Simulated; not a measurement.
# Cu3N (Pm-3m): relaxation of cell and atoms with PBE0

Aim: the relaxation of cell and atoms of Cu3N with PBE0.

All numbers are computed with an electronic-structure code; they aren't measurements. Logs are shortened: lines on timing, memory, paths and dates and some standing lists are left out, and cuts for length are marked.

## Step 1: Starting point

Symmetry: Pm-3m, No. 221, cubic system. The conventional cell has a = 3.807 Å, b = 3.807 Å, c = 3.807 Å, α = 90.00°, β = 90.00°, γ = 90.00°. Around Cu (site symmetry 4/mmm) lie 2 N at 1.90 Å. N (site symmetry m-3m) is surrounded by 6 Cu at 1.90 Å.

## Step 2: Relaxation of cell and atoms, PBE0

File input.yaml:

```yaml
crystal:
  lattice:
    - [3.807, 0.0, 0.0]
    - [0.0, 3.807, 0.0]
    - [0.0, 0.0, 3.807]
  atoms:
    - { symbol: Cu, position: [0.0, 0.0, 0.5] }
    - { symbol: Cu, position: [0.0, 0.5, 0.0] }
    - { symbol: Cu, position: [0.5, 0.0, 0.0] }
    - { symbol: "N", position: [0.0, 0.0, 0.0] }
hamiltonian:
  xc: pbe0
  pseudopotentials: { kind: paw }
kpoints:
  mp_grid: { grid: [4, 4, 4] }
scf:
  occupations: { method: fermi_dirac, width: 0.05 }
output:
  forces: true
  stress: true
relax:
  f_tol: 0.01
  max_steps: 40
  cell: { stress_tol: 0.05 }
```

Potentials or basis: built-in PAW.

Started as:

```console
dft run input.yaml --threads 2 --pin off --max-ram 5632MiB --backend cpu --events-out ev --progress --plain --runs-dir out
```

Standard output:

```text
Warning: RAYON_NUM_THREADS=2 ignored (pool sized by the plan → 2); use --threads N
Engine: dft, x86_64-unknown-linux-gnu
Pseudopotentials: kind: paw
Pseudopotential: Cu, paw, valence charge 19, recommended cutoff 420 eV (normal), Cu.paw
Pseudopotential: N, paw, valence charge 5, recommended cutoff 420 eV (normal), N.paw
Functional definition: PBE0
  parameter a = 0.25
  parameter kappa = 0.804
  parameter beta = 0.06672455060314922
  exchange = (1 - a)*pbe_x(kappa = kappa, mu = beta*pi^2/3) + a*exact_x
  correlation = pbe_c(beta = beta)
Crystal: 4 atoms, lattice volume = 55.176 Å³
Basis set: ecut = 420 eV, 1045 PW (Γ), exchange–correlation on 54×54×54 points (8 copies of the dense FFT grid, shifted against one another)
Bands: 38, of which v1, the nominal top of the filled ones, is band 31 counted from 1 (30 counted from 0)
Symmetry: 48 space group operations
Space group: Pm-3m (ITA 221), of the structure as read, at distance tolerance 3.8e-5 Å
k-points: 10 of 64
Non-local potential: Cu, projectors of the file, l = 0: 3, l = 1: 2, l = 2: 3, l = 3: 1
Non-local potential: N, projectors of the file, l = 0: 2, l = 1: 2, l = 2: 1
PAW form: soft (Blöchl's): semilocal exchange-correlation on the pseudo side does not see the compensation charge
PAW frozen core: Cu, regenerated for the run's functional, and the local potential with it (the file was generated under x = pbe(κ = 0.804, μ = 0.2195149727645171), c = pbe(β = 0.06672455060314922))
PAW frozen core: N, regenerated for the run's functional, and the local potential with it (the file was generated under x = pbe(κ = 0.804, μ = 0.2195149727645171), c = pbe(β = 0.06672455060314922))
PAW one-centre angular grid: Cu, 590 points (default); XC on 64 Gauss nodes
PAW one-centre angular grid: N, 110 points (default); XC on 64 Gauss nodes
Initial density: superposition of atomic densities (neutral atoms: chi_scale 0, normalization atom), corrected by the library's trained network
Initial wavefunctions: pseudopotential atomic-orbital guess
Functional: x = pbe(κ = 0.804, μ = 0.2195149727645171), c = pbe(β = 0.06672455060314922), warm-up for x = 0.75 pbe(κ = 0.804, μ = 0.2195149727645171) + 0.25 exact, c = pbe(β = 0.06672455060314922)
SCF iter   1: F=—  HF=-20258.275700 eV  |F-HF|=—  |Δ(HF+E_count)|=         —  Δρ=4.15e-3  dr2=6.18e-3  ethr=1.77e-3  ⟨swp⟩=9.3  Hψ=1671  notcnv=0
preconditioner: auto → none  [insulator: Δε(μ)=0.177 eV  Ē_g=9.719 eV  σ=0.050 eV  W_gap=0.71  n_scr=18 (ndim 8)  ℏωp=30.8 eV  f_vac=0.120  D(μ)=0.47/eV (n_scr^D=0)]
SCF iter   2: F=—  HF=-20258.277001 eV  |F-HF|=—  |Δ(HF+E_count)|=   1.30e-3  Δρ=4.85e-3  dr2=7.42e-3  ethr=9.97e-6  ⟨swp⟩=4.2  Hψ=1061  notcnv=0  defer=1
SCF iter   3: F=—  HF=-20258.275332 eV  |F-HF|=—  |Δ(HF+E_count)|=   1.67e-3  Δρ=1.62e-3  dr2=8.80e-4  ethr=9.97e-6  ⟨swp⟩=3.7  Hψ=913  notcnv=0
SCF iter   4: F=—  HF=-20258.275289 eV  |F-HF|=—  |Δ(HF+E_count)|=   4.37e-5  Δρ=5.87e-4  dr2=1.94e-4  ethr=1.42e-6  ⟨swp⟩=3.0  Hψ=783  notcnv=0
iter 5 solved again at ethr=4.35e-9 eV; its pass at ethr=3.12e-7 eV (dr2=2.70e-6 eV) is discarded
SCF iter   5: F=—  HF=-20258.275260 eV  |F-HF|=—  |Δ(HF+E_count)|=   2.87e-5  Δρ=1.15e-4  dr2=3.86e-6  ethr=4.35e-9  ⟨swp⟩=4.0  Hψ=1743  notcnv=0
eigensolver tolerance schedule calibrated: the retry pair's looser diagonalisation under-reported the residual by θ = 0.30 (0.16/decade); ethr = c·dr2/N_el runs at the constant in force after the calibration composes with the one it found (an armed cap, an earlier calibration), c = 3.8e-2
SCF iter   6: F=—  HF=-20258.275262 eV  |F-HF|=—  |Δ(HF+E_count)|=   1.86e-6  Δρ=3.51e-5  dr2=2.71e-7  ethr=2.37e-9  ⟨swp⟩=3.0  Hψ=839  notcnv=0
SCF iter   7: F=—  HF=-20258.275262 eV  |F-HF|=—  |Δ(HF+E_count)|=   1.01e-7  Δρ=1.23e-5  dr2=3.43e-8  ethr=1.66e-10  ⟨swp⟩=3.3  Hψ=949  notcnv=0
SCF iter   8: F=—  HF=-20258.275262 eV  |F-HF|=—  |Δ(HF+E_count)|=   2.01e-9  Δρ=8.62e-7  dr2=1.71e-10  ethr=2.11e-11  ⟨swp⟩=3.0  Hψ=751  notcnv=0
SCF iter   9: F=-20258.275262 eV  HF=-20258.275262 eV  |F-HF|=2.91e-11  |Δ(HF+E_count)|=  1.64e-10  Δρ=2.99e-7  dr2=2.49e-11  ethr=1.84e-12 (applied; sched 1.00e-12)  ⟨swp⟩=3.0  Hψ=792  notcnv=0
SCF 1 converged in 9 iterations: F = -20258.275262 eV  dr2 = 2.49e-11
Initial density: handed on by an earlier stage of this run
Initial wavefunctions: those handed on with the density
Functional: x = 0.75 pbe(κ = 0.804, μ = 0.2195149727645171) + 0.25 exact, c = pbe(β = 0.06672455060314922)
Frozen-core exchange: fock
[... 121 lines left out ...]
SCF iter   7: F=-20255.918876 eV  HF=-20255.918913 eV  |F-HF|=3.69e-5  |Δ(HF+E_count)|=   6.12e-8  Δρ=5.56e-7  dr2=1.71e-10  ethr=1.82e-12 (applied; sched 1.08e-12)  ⟨swp⟩=3.1  Hψ=728  notcnv=0  defer=1
SCF 11 stopped early in 7 iterations: F = -20255.918876 eV  dr2 = 1.71e-10
hybrid outer 1: dexx = +3.565e-6 eV, tail = 3.56e-6 eV
Frozen-core exchange: fock
SCF iter   1: F=—  HF=-20255.918879 eV  |F-HF|=—  |Δ(HF+E_count)|=         —  Δρ=2.58e-6  dr2=2.78e-9  ethr=3.41e-10  ⟨swp⟩=10.4  Hψ=1231  notcnv=0
preconditioner: auto → none  [insulator: Δε(μ)=1.647 eV  Ē_g=12.580 eV  σ=0.050 eV  W_gap=1.00  n_scr=18 (ndim 8)  ℏωp=30.6 eV  f_vac=0.148  D(μ)=0.00/eV (n_scr^D=0)]
SCF iter   2: F=—  HF=-20255.918879 eV  |F-HF|=—  |Δ(HF+E_count)|=   1.83e-9  Δρ=8.83e-7  dr2=2.00e-10  ethr=4.40e-12  ⟨swp⟩=3.6  Hψ=896  notcnv=0
SCF iter   3: F=—  HF=-20255.918879 eV  |F-HF|=—  |Δ(HF+E_count)|=   1.58e-9  Δρ=3.23e-7  dr2=4.33e-11  ethr=1.66e-12 (applied; sched 1.00e-12)  ⟨swp⟩=2.0  Hψ=690  notcnv=0
SCF iter   4: F=-20255.918879 eV  HF=-20255.918879 eV  |F-HF|=3.64e-12  |Δ(HF+E_count)|=  4.04e-10  Δρ=1.80e-7  dr2=1.36e-11  ethr=1.85e-12 (applied; sched 1.00e-12)  ⟨swp⟩=3.7  Hψ=723  notcnv=0
SCF 12 converged in 4 iterations: F = -20255.918879 eV  dr2 = 1.36e-11
  Residual-converged pass: ⟨swp⟩=3.4  Hψ=963  notcnv=0  max |occ|·‖R‖ = 1.3e-7 eV (tolerance 1.3e-7 eV)  dr2=1.61e-11  dr2_onsite=7.69e-12  max |Δocc| = 1.9e-18
hybrid outer 2: dexx = +5.289e-10 eV, tail = 5.72e-11 eV, Δε = 5.85e-5 eV (about 2.38e-6 eV left of the loop's levels)
relax step   4: F+E_penalty+E_count = -20255.91887889 eV  Δ(F+E_penalty+E_count) = -1.704e-3 eV  max|allowed force component| = 6.870e-29 eV/Å  Δτ_max = 0.0000 Å  P = +0.020 GPa  Ω = 55.833 Å³  stress off target by 1.99e-2 GPa  SCF on the basis re-selected at this cell (its energy is not comparable with the rows above)  (11 SCF iters)
basis re-selected at this cell: Δ(F+E_penalty+E_count) = -1.704e-3 eV, ΔP = +0.002 GPa vs the last step (what re-selecting the basis moved, of the pressure what is left beyond the Pulay correction that the steps carried, after the strain that the cell walked since its last selection, with what the two solves' SCF thresholds leave and, on support functions, any second-order correction that the steps lacked; it is no measure of the basis error at this ecutwfc). This SCF's stress stands 1.99e-2 GPa from its target on what of the cell is left free (relax.cell.stress_tol is 5.00e-2 GPa) and its largest allowed force component is 6.87e-29 eV/Å (relax.f_tol is 1.00e-2 eV/Å): within both
hybrid SCF converged: 2 outer / 11 inner (+0 warm-up), last move |dexx| = 5.29e-10 eV, tail = 5.72e-11 eV
Stability not checked: this state was not tested for a lower state beside it, because the functional holds exact exchange (a hybrid, or Hartree-Fock), whose exchange loop this test does not read (fock_operator; see scf.lower_state_search)
Free energy (F): -20255.918879 eV
Frozen-core exchange: fock
Harris-Foulkes:  -20255.918879 eV  (|F-HF|=3.64e-12)
Internal energy: -20255.918879 eV  (E = F + TS)
E sigma→0 (E₀):  -20255.918879 eV
Entropy (-TS):   -0.000000 eV (-0.000 meV/atom)
Fermi energy:    10.675428 eV
--- Per-component energies (eV) ---
  E_band       = -1595.850222
  E_kinetic    = 1030.852586
  E_local      = -15558.637769  (includes V_loc(G=0)·N_el)
  E_nonlocal   = 1255.633790
  E_hartree    = 6889.025858
  E_xc         = -249.787935
  E_vxc        = -321.076799  (∫ρ·V_xc dr)
  E_exx        = -366.458038  (= α·E_x^exact, valence–valence)
  E_paw        = -4853.993477  (= ΣΔE_a)
  E_vpaw       = -1047.758106  (= ΣTr[D̂ρ^β])
  E_aug_tail   = 0.000903  (compensation charges beyond the density's cutoff)
  E_ewald      = -8401.828262
  E_core_change = -0.726536  (= ΣΔE_core)
  E_smearing   = -0.000000  (= −TS)
  E_closure    = 0.000001  (closes the sum)
  Σ components = -20255.918879   (vs F -20255.918879, Δ=0.00e0)
--- Forces (eV/Å), atoms counted from 1 ---
  atom   1  Cu     0.00000000    -0.00000000     0.00000000
  atom   2  Cu     0.00000000    -0.00000000    -0.00000000
  atom   3  Cu    -0.00000000     0.00000000     0.00000000
  atom   4  N     -0.00000000     0.00000000    -0.00000000
  max |Σ_I F_I| component: 9.15e-29 eV/Å
--- Stress (GPa, compression-positive) ---
        0.019888       0.000000      -0.000000
        0.000000       0.019888       0.000000
       -0.000000       0.000000       0.019888
  P = ⅓ Tr σ = 0.0199 GPa (0.199 kbar)
--- Band table (eV; the first three rows and the last of 10) ---
  k-point 0: bands = ["-108.0314", "-108.0239", "-108.0239", "-63.9703", "-63.9703", "-63.9703", "-63.7488", "-63.7488", "-63.7488", "-63.7460", "-63.7460", "-63.7460", "-8.2544", "4.2055", "5.0430", "5.0430", "5.0430", "5.0809", "5.0809", "5.0809", "5.5446", "5.5446", "6.6122", "6.6122", "6.6122", "7.0780", "7.0780", "7.1551", "7.1551", "7.1551", "7.2622", "12.8633", "17.4596", "17.4596"]
  k-point 1: bands = ["-108.0305", "-108.0250", "-108.0241", "-63.9699", "-63.9699", "-63.9690", "-63.7497", "-63.7487", "-63.7487", "-63.7468", "-63.7468", "-63.7462", "-8.0404", "3.2596", "4.2828", "4.2828", "4.7886", "5.0989", "5.6124", "5.6124", "5.6132", "5.7927", "6.5535", "6.6262", "6.6262", "7.0758", "7.1142", "7.1553", "7.4019", "7.5611", "7.5611", "13.4327", "15.7582", "17.8770"]
  k-point 2: bands = ["-108.0291", "-108.0266", "-108.0240", "-63.9693", "-63.9693", "-63.9675", "-63.7509", "-63.7486", "-63.7486", "-63.7475", "-63.7475", "-63.7462", "-7.8040", "2.1259", "3.9557", "3.9557", "5.1599", "5.3456", "5.7160", "5.7160", "5.9633", "6.1513", "6.4900", "6.6199", "6.6199", "6.7799", "6.8352", "7.0963", "7.1556", "8.0040", "8.0040", "13.6071", "15.2173", "19.1912"]
  k-point 9: bands = ["-108.0265", "-108.0265", "-108.0265", "-64.0057", "-63.9489", "-63.9489", "-63.7663", "-63.7663", "-63.7663", "-63.7304", "-63.7304", "-63.7304", "-6.8581", "1.6151", "1.6151", "1.6151", "5.3295", "5.9557", "5.9557", "5.9557", "6.2404", "6.2404", "6.2404", "6.8256", "6.8256", "7.1698", "7.1698", "7.1698", "9.8520", "9.8520", "9.8520", "12.3711", "12.3711", "12.3711"]
  guard bands above this table: 4 of the run's 38 bands. The solve was not asked for them (output.publish_guard_bands: true or output.eigenvalues: true publishes all)
--- Relaxed structure (3 steps of the walk, 3 accepted, 1 SCFs on fresh bases) ---
  F+E_penalty+E_count = -20255.91887889 eV   max|allowed force component| = 6.870e-29 eV/Å   (the final SCF, on the basis selected at the relaxed cell)
  cell:  # Å, volume = 55.8331 Å³
    - [3.822058572296956, -8.626561209234493e-35, 4.81482486096809e-35]
    - [1.5447563095605955e-34, 3.822058572296956, -6.419766481290786e-35]
    - [4.81482486096809e-35, -6.419766481290786e-35, 3.822058572296956]
  atoms:
    - { symbol: Cu, position: [-6.587132339683979e-38, -5.846079951739195e-37, 0.49999999999999994] }
    - { symbol: Cu, position: [4.610992638047224e-37, 0.49999999999999994, 1.3997656221744848e-37] }
    - { symbol: Cu, position: [0.49999999999999994, -1.8938005476220142e-37, 7.410523882348191e-38] }
    - { symbol: N, position: [-1.976139701579309e-37, -1.564443930661784e-37, -9.057306967101526e-38] }
```

Wall time 72 s (2 threads of AMD EPYC 7B13 (Zen 3), shared host); peak memory 0.94 GiB.

What came out:

```
Free energy                            : -20255.9189 eV
Relaxed volume                         : 13.96 Å³/atom
Relaxed cell                           : a = 3.822 Å, b = 3.822 Å, c = 3.822 Å, α = 90.00°, β = 90.00°, γ = 90.00°
Space group after relaxing (to 0.05 Å) : Pm-3m (No. 221)
Energy gained by relaxing              : 0.8 meV/atom
Ionic steps                            : 4
Pressure after relaxing                : 0.0 GPa
Band gap on the k mesh                 : 1.65 eV, indirect (least direct gap 2.38 eV)
```

Step by step:
| step | energy change (eV) | largest force (eV/Å) | volume (Å³) |
| --- | --- | --- | --- |
| 1 | 0.0000 | 0.0000 | 55.18 |
| 2 | -0.0014 | 0.0000 | 55.46 |
| 3 | -0.0015 | 0.0000 | 55.83 |
| 4 | -0.0032 | 0.0000 | 55.83 |

Final structure:
```
Cu N
1.0
     3.82206    0.00000    0.00000
     0.00000    3.82206    0.00000
     0.00000    0.00000    3.82206
Cu N
3 1
Direct
  0.00000 0.00000 0.50000
  0.00000 0.50000 0.00000
  0.50000 0.00000 0.00000
  0.00000 0.00000 0.00000
```

Levels at points of the mesh, in eV from the valence-band top:
```tsv
k point	band 28	band 29	band 30	band 31	band 32	band 33	band 34
(0.00, 0.00, 0.00)	-2.70	-2.70	-2.70	-2.59	3.01	7.61	7.61
(0.00, 0.00, -0.50)	-2.76	-2.70	-1.85	-1.85	3.76	5.37	9.34
(0.00, -0.50, -0.50)	-2.65	-1.40	-1.40	-0.95	1.65	6.01	7.13
(-0.50, -0.50, -0.50)	-2.68	0.00	0.00	0.00	2.52	2.52	2.52
```

Caveat: the plane-wave basis is chosen anew once the cell has moved, so the energies of steps on either side of that aren't comparable; the pressure holds a Pulay correction of +0.4 GPa for the finite cutoff; the PAW data sets come from PBE, with cores solved anew for the run's functional, which leaves a small shift of forces and pressure. Zero-point motion and thermal expansion aren't in these numbers.
